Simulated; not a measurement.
# ZnCdSe2: a closer look at a trial structure, part 2 of 2

Aim: for this structure of ZnCdSe2, see whether it has a gap, which orbitals make up the states near it and how charge is shared, tighten the relaxation, compute its phonons and locate the band edges and the effective masses.

DFT PBE, scalar-relativistic, plane waves, PAW. The steps go on from the part before.

**4. A stricter relaxation, on the response runs' mesh and smearing**

input.yaml

```yaml
crystal:
  lattice:
    - [4.1984753988, 0.0, 0.0]
    - [0.0, 4.1984753988, 0.0]
    - [0.0, 0.0, 6.0145275513]
  atoms:
    - { symbol: Zn, position: [0.5, 0.5, 0.5] }
    - { symbol: Cd, position: [0.0, 0.0, 0.0] }
    - { symbol: Se, position: [0.0, 0.5, 0.2729530001] }
    - { symbol: Se, position: [0.5, 0.0, 0.7270469999] }
basis:
  ecutwfc: 420
kpoints:
  mp_grid: { grid: [6, 6, 6] }
hamiltonian:
  xc: pbe
scf:
  occupations: { method: fixed }
output:
  forces: true
  stress: true
  eigenvalues: true
  write_density: true
  write_potential: true
  elf: true
  volumetric_format: npy
relax:
  adjacent_minimum: "off"
  f_tol: 0.001
  max_steps: 60
  cell: { stress_tol: 0.01 }
```

The run is started by

```sh
> dft run input.yaml --threads 1 --pin off --max-ram 2560MiB --backend cpu --events-out ev --progress --plain --runs-dir out
```

Output, shortened:

```text
Warning: RAYON_NUM_THREADS=1 ignored (pool sized by the plan → 1); use --threads N
[...]
Pseudopotentials: kind: paw
Pseudopotential: Zn, paw, valence charge 12, recommended cutoff 420 eV (normal), Zn.paw
Pseudopotential: Cd, paw, valence charge 20, recommended cutoff 420 eV (normal), Cd.paw
Pseudopotential: Se, paw, valence charge 16, recommended cutoff 420 eV (normal), Se.paw
Functional definition: PBE
[...]
Crystal: 4 atoms, lattice volume = 106.019 Å³
Basis set: ecut = 420 eV, 2057 PW (Γ), exchange–correlation on 60×60×90 points (8 copies of the dense FFT grid, shifted against one another)
Bands: 39, of which v1, the nominal top of the filled ones, is band 32 counted from 1 (31 counted from 0)
Symmetry: 8 space group operations
Space group: P-4m2 (ITA 115), of the structure as read, at distance tolerance 4.7e-5 Å
k-points: 40 of 216 (time reversal used)
[...]
--- Stress (GPa, compression-positive) ---
       -0.001071       0.000000       0.000000
        0.000000      -0.001071       0.000000
        0.000000       0.000000      -0.005290
  P = ⅓ Tr σ = -0.0025 GPa (-0.025 kbar)
--- Band table (eV; the first three rows and the last of 40) ---
[...]
--- Relaxed structure (2 steps of the walk, 2 accepted, 1 SCFs on fresh bases) ---
  F+E_penalty+E_count = -22514.27647931 eV   max|allowed force component| = 5.272e-4 eV/Å   (the final SCF, on the basis selected at the relaxed cell)
  cell:  # Å, volume = 106.0134 Å³
    - [4.1986850163521625, 0.0, 6.833824818076816e-34]
    - [0.0, 4.1986850163521625, 0.0]
    - [9.789798377960836e-34, 0.0, 6.01359630381101]
  atoms:
    - { symbol: Zn, position: [0.49999999999999994, 0.49999999999999994, 0.49999999999999994] }
    - { symbol: Cd, position: [-4.470740450044122e-35, 0.0, -2.2532987072508325e-21] }
    - { symbol: Se, position: [-2.6878199098461727e-37, 0.49999999999999994, 0.2730120990781481] }
    - { symbol: Se, position: [0.49999999999999994, 0.0, 0.7269879009218516] }
```

Run time: 42 s. Hardware: 1 thread of Intel Xeon at 2.70GHz, shared host; peak memory 0.46 GiB.

Step by step:

| step | E - E(step 1) (eV/cell) | largest force component (eV/Å) | pressure (GPa) | volume (Å³) |
| --- | --- | --- | --- | --- |
| 1 | 0.0000 | 0.0024 | -0.01 | 106.02 |
| 2 | 0.0000 | 0.0005 | 0.00 | 106.01 |
| 3 | 0.0000 | 0.0005 | 0.00 | 106.01 |

Step 1 is the start. Step 3 repeats the geometry before it on a plane-wave basis chosen anew for that cell, so its energy need not be comparable with the rows above.

|  | before | after | change |
| --- | --- | --- | --- |
| a (Å) | 4.198 | 4.199 | 0.0 % |
| b (Å) | 4.198 | 4.199 | 0.0 % |
| c (Å) | 6.015 | 6.014 | 0.0 % |
| volume (Å³/atom) | 26.50 | 26.50 | 0.0 % |
| shortest distance (Å) | 2.504 | 2.504 | 0.0 % |
| space group (0.01 Å) | P-4m2 | P-4m2 | same |

The run keeps the 8 symmetry operations of the start, so it could not have lowered the symmetry.

Density in a lattice plane of the grid's cell (edges 4.20 and 6.01 Å, at 0.000 of the third edge), which holds Cd and Se.

Ten even steps from ' ' (0.01 e/Å³) to '@' (33.75 e/Å³):
```
++--..                      ..--
....                          ..
                                
              ..::..            
            ..++@@++..          
            ..++@@++..          
              ..::..            
                                
                                
                                
                                
                                
                                
                                
                                
                                
                                
....                          ..
++--..                      ..--
##++::                      ::++
```
Columns run along the first of these edges and rows up along the second, over one cell in 16 and 20 even steps from the bottom left corner. Atoms in the plane (fractional): Cd at (1.00, 1.00), Se at (0.50, 0.73).

ELF in the same plane.

Ten even steps from '0' (0.01) to '9' (0.92):
```
8753125666521357
5432257888752234
3222588888885222
1124788656887421
1136886313688631
0136886313688631
0036787656787630
0014678888876410
0002467787764200
0000135666531000
0000012232210000
0000000000000000
0000000000000000
0000000000000000
1110000000000011
1111100000001111
3222110000011222
5542210000012245
8753211111112357
9864212333212468
```
Columns run along the first of these edges and rows up along the second, over one cell in 16 and 20 even steps from the bottom left corner. Atoms in the plane (fractional): Cd at (1.00, 1.00), Se at (0.50, 0.73).

Both are smooth fields of the valence electrons: close to the nuclei they are not physical.

Outside the cores ELF peaks at 0.82 in the shell around Se, 0.8 Å from Se.

**5. Force constants and dispersion**

input.yaml

```yaml
crystal:
  lattice:
    - [4.1986850164, 0.0, 0.0]
    - [0.0, 4.1986850164, 0.0]
    - [0.0, 0.0, 6.0135963038]
  atoms:
    - { symbol: Zn, position: [0.5, 0.5, 0.5] }
    - { symbol: Cd, position: [0.0, 0.0, 0.0] }
    - { symbol: Se, position: [0.0, 0.5, 0.2730120991] }
    - { symbol: Se, position: [0.5, 0.0, 0.7269879009] }
basis:
  ecutwfc: 420
kpoints:
  mp_grid: { grid: [6, 6, 6] }
hamiltonian:
  xc: pbe
scf:
  occupations: { method: fixed }
output:
  eigenvalues: true
phonons:
  method: dfpt
  dielectric: true
  rigid_motions: translations
  eigenvectors: true
  qmesh: [2, 2, 1]
  temperatures: { t_max: 1000, t_step: 100 }
  qpath:
    path:
      - [[0.0, 0.0, 0.0], [0.0, 0.5, 0.0], [0.5, 0.5, 0.0], [0.0, 0.0, 0.0], [0.0, 0.0, 0.5], [0.0, 0.5, 0.5], [0.5, 0.5, 0.5], [0.0, 0.0, 0.5]]
      - [[0.0, 0.5, 0.0], [0.0, 0.5, 0.5]]
      - [[0.5, 0.5, 0.0], [0.5, 0.5, 0.5]]
    npoints: 8
```

The run is started by

```sh
> dft run input.yaml --threads 1 --pin off --max-ram 2560MiB --backend cpu --events-out ev --progress --plain --runs-dir out
```

Output, shortened:

```text
Warning: phonons: the dynamical matrix that this run interpolates holds no multipole term above the dipole-dipole one, and a site of this crystal is no centre of inversion, so its interpolated transverse optical and acoustic branches and sound speeds can stay off near Gamma, and the [...]
Warning: RAYON_NUM_THREADS=1 ignored (pool sized by the plan → 1); use --threads N
[...]
[... 5 set-up lines as earlier in the session ...]
[...]
Crystal: 4 atoms, lattice volume = 106.013 Å³
Basis set: ecut = 420 eV, 2057 PW (Γ), exchange–correlation on 60×60×90 points (8 copies of the dense FFT grid, shifted against one another)
Bands: 39, of which v1, the nominal top of the filled ones, is band 32 counted from 1 (31 counted from 0)
[... 1 set-up line as earlier in the session ...]
k-points: 112 of 216 (irreducible under 1 space group operation, time reversal used)
[...]
WARN: field response: ε∞ stands inside a basis, on 14×14×10 points; the force constants stand on the 6×6×6 k-mesh, whose period is 7.91 times the interband length at k = (0.0000, 0.0000, 0.0000), direct gap 0.699 eV, under 14: take them and everything formed from them as unconverged, and [...]
        184.92      2             3.8814
        214.57      1             5.1805
--- Phonons (arbitrary-q DFPT): 3 irreducible q on the 2×2×1 mesh ---
  q = [0.0000, 0.0000, 0.0000] (star 1, of the zone-centre solve; hermiticity 1.57e-5, symmetrization 1.48e-5): -0.00 -0.00 -0.00 52.95 52.95 154.67 166.49 166.49 173.39 183.09 184.92 184.92
  q = [0.0000, -0.5000, 0.0000] (star 2, 12 solved perturbations on 64 of 216 k-point pairs; hermiticity 4.39e-6, symmetrization 1.05e-13): 42.40 52.90 64.39 67.75 117.57 124.79 165.78 174.09 182.03 182.40 193.60 195.20
  q = [-0.5000, -0.5000, 0.0000] (star 1, 7 solved perturbations in 400 linear systems a pass and spin channel, the states on 64 of 216 k-point pairs; hermiticity 2.78e-6, symmetrization 8.66e-12): 43.74 52.45 52.45 67.34 159.92 159.92 169.97 173.09 175.28 183.93 183.93 184.37
  sum rule: each row above includes the acoustic sum rule's correction from the zone centre's row sums; it moved no ω² by more than (0.99 cm⁻¹)²
  mesh force constants: q→R imaginary residual 1.78e-17; ASR residual 2.376e-4 → 0.000e0 eV/Å²; symmetrization residual 5.329e-15 eV/Å²
  interpolated dispersion: 76 rows × 12 modes
  density of states and harmonic sums: on the 16×16×10 q-mesh, interpolated from the force constants of a 2×2×1 supercell (with the dipole–dipole term)
  largest difference from the sums on the solved wave vectors: F 1.73e-1 eV, S 2.34e-4 and C_V 6.08e-5 eV/K
[...]
```

It took 21 min on 1 thread of Intel Xeon at 2.70GHz, shared host; peak memory 1.9 GiB.

Frequencies at the path's corners, from the force constants of the 2×2×1 mesh (cm⁻¹):

```
point                                  frequencies
    X  42 53 64 68 118 125 166 174 182 182 194 195
    M  44 52 52 67 160 160 170 173 175 184 184 184
    Z  18i 18i 56 56 93 96 166 166 185 185 202 207
    R  40 42 52 61 127 146 166 174 182 183 186 190
    A  62 76 84 84 141 141 160 165 177 188 188 191
```

Phonon density of states in bins of 10 cm⁻¹:

| bin centre (cm⁻¹) | share of modes (%) |
| --- | --- |
| -15 | 0.1 |
| -5 | 0.2 |
| 5 | 0.4 |
| 15 | 0.8 |
| 25 | 1.6 |
| 35 | 3.2 |
| 45 | 6.1 |
| 55 | 8.4 |
| 65 | 6.5 |
| 75 | 4.6 |
| 85 | 2.8 |
| 95 | 1.4 |
| 105 | 1.4 |
| 115 | 2.4 |
| 125 | 2.8 |
| 135 | 4.6 |
| 145 | 2.4 |
| 155 | 0.4 |
| 165 | 8.8 |
| 175 | 9.2 |
| 185 | 23.9 |
| 195 | 5.9 |
| 205 | 2.0 |
| 215 | 0.3 |

With imaginary modes the harmonic sums leave part of the spectrum out, so they are not quoted.

**6. Band edges anywhere in the zone**

input.yaml

```yaml
crystal:
  lattice:
    - [4.1984753988, 0.0, 0.0]
    - [0.0, 4.1984753988, 0.0]
    - [0.0, 0.0, 6.0145275513]
  atoms:
    - { symbol: Zn, position: [0.5, 0.5, 0.5] }
    - { symbol: Cd, position: [0.0, 0.0, 0.0] }
    - { symbol: Se, position: [0.0, 0.5, 0.2729530001] }
    - { symbol: Se, position: [0.5, 0.0, 0.7270469999] }
basis:
  ecutwfc: 420
kpoints:
  mp_grid: { grid: [6, 6, 6] }
  band_path: { path: [VBM, CBM], npoints: 2 }
hamiltonian:
  xc: pbe
scf:
  occupations: { method: gaussian, width: 0.02 }
output:
  forces: false
  stress: false
  eigenvalues: true
checkpoint:
  read: start.run
  write: ck
  compress: false
  write_wavefunctions: false
  write_every: 100000
```

The run is started by

```sh
> dft run input.yaml --threads 1 --pin off --max-ram 2560MiB --backend cpu --events-out ev --progress --plain --runs-dir out
```

Output, shortened:

```text
[...]
SCF converged after 2 iterations
Free energy (F): -22514.276502 eV
[...]
E sigma→0 (E₀):  -22514.276502 eV
Fermi energy:    6.986674 eV
[...]
--- Band table (eV; the first three rows and the last of 40) ---
[...]
```

Run time: 43 s. Hardware: 1 thread of Intel Xeon at 2.70GHz, shared host; peak memory 0.43 GiB.

start.run is the saved state of the run that this one goes on from.

**7. Levels beside the edges**

Edit input.yaml of step 6 so:

```diff
@@ -14,3 +14,2 @@
   mp_grid: { grid: [6, 6, 6] }
-  band_path: { path: [VBM, CBM], npoints: 2 }
 hamiltonian:
@@ -23,2 +22,35 @@
   eigenvalues: true
+  eigenstates:
+    kpoints:
+      - [0.0, 0.0, 0.0]
+      - [0.013364162, 0.0, 0.0]
+      - [-0.013364162, 0.0, 0.0]
+      - [0.0, 0.013364162, 0.0]
+      - [0.0, -0.013364162, 0.0]
+      - [0.0, 0.0, 0.019144836]
+      - [0.0, 0.0, -0.019144836]
+      - [0.00944989, 0.00944989, 0.0]
+      - [-0.00944989, -0.00944989, 0.0]
+      - [0.00944989, 0.0, 0.013537443]
+      - [-0.00944989, 0.0, -0.013537443]
+      - [0.0, 0.00944989, 0.013537443]
+      - [0.0, -0.00944989, -0.013537443]
+      - [0.007715803, 0.007715803, 0.011053276]
+      - [-0.007715803, -0.007715803, -0.011053276]
+      - [0.0, 0.0, 0.0]
+      - [0.013364162, 0.0, 0.0]
+      - [-0.013364162, 0.0, 0.0]
+      - [0.0, 0.013364162, 0.0]
+      - [0.0, -0.013364162, 0.0]
+      - [0.0, 0.0, 0.019144836]
+      - [0.0, 0.0, -0.019144836]
+      - [0.00944989, 0.00944989, 0.0]
+      - [-0.00944989, -0.00944989, 0.0]
+      - [0.00944989, 0.0, 0.013537443]
+      - [-0.00944989, 0.0, -0.013537443]
+      - [0.0, 0.00944989, 0.013537443]
+      - [0.0, -0.00944989, -0.013537443]
+      - [0.007715803, 0.007715803, 0.011053276]
+      - [-0.007715803, -0.007715803, -0.011053276]
+    e_range: [-2.198586, 2.198586]
 checkpoint:
```

The run is started by

```sh
> dft run input.yaml --threads 1 --pin off --max-ram 2560MiB --backend cpu --events-out ev --progress --plain --runs-dir out
```

Output, shortened:

```text
[...]
NSCF: frozen V_eff on 30 k-points
SCF converged after 2 iterations
Free energy (F): -22514.276502 eV
[...]
E sigma→0 (E₀):  -22514.276502 eV
Fermi energy:    6.986674 eV
[...]
--- Band table (eV; the first three rows and the last of 40) ---
[...]
```

Wall time 16 s (1 thread of Intel Xeon at 2.70GHz, shared host); peak memory 0.43 GiB.

The search puts the valence top at k = (0.000, 0.000, 0.000) and the conduction bottom at (0.000, 0.000, 0.000), 0.70 eV apart.

Curvature masses (electron masses; step 0.02 1/Å; n/a where the band is flat or the point is no extremum):

```tsv
carrier	band	x	y	z	[110]	[101]	[011]	[111]
hole	32	3.44	3.44	0.70	0.70	1.16	1.16	0.70
hole	31	0.07	0.07	0.70	0.07	0.13	0.13	0.11
electron	33	0.07	0.07	0.08	0.07	0.07	0.07	0.07
```

Spin-orbit coupling is left out. With atoms this heavy it splits and remixes the bands at the edges, so these masses, of holes above all, would change.

**8. Summary of results**

What follows sums up all 2 parts.

```
                                                quantity                                         value
                                                     gap                   0.70 eV, direct on the path
                                           Bader charges                Zn +0.75, Cd +0.71, Se -0.73 e
highest frequency on the q mesh (Γ without the LO field)                                      195 cm⁻¹
                                       gap over the zone                               0.70 eV, direct
           valence top, conduction bottom (fractional k)  (0.000, 0.000, 0.000), (0.000, 0.000, 0.000)
                                             hole masses  0.07 to 3.44 m0 along the directions sampled
                                         electron masses  0.07 to 0.08 m0 along the directions sampled
```

The gap is 0.70 eV, with the valence top at Γ and the conduction bottom at Γ on the path. Of the projected weight, the top eV of the valence band is Se 4p (94 %), and the lowest eV of the conduction band Cd 5s (30 %) and Zn 4s (29 %). By Bader's charges (0.8 e at most) the bonding is polar. On the 2×2×1 q mesh all modes are real. Between the mesh points the interpolation dips to 18i cm⁻¹, which a finer mesh would have to confirm. The q mesh is coarse, so values between its points are rough. Electron masses come out at 0.07 and hole masses at 0.07 to 3.44 m0. These cover the sampled directions only.
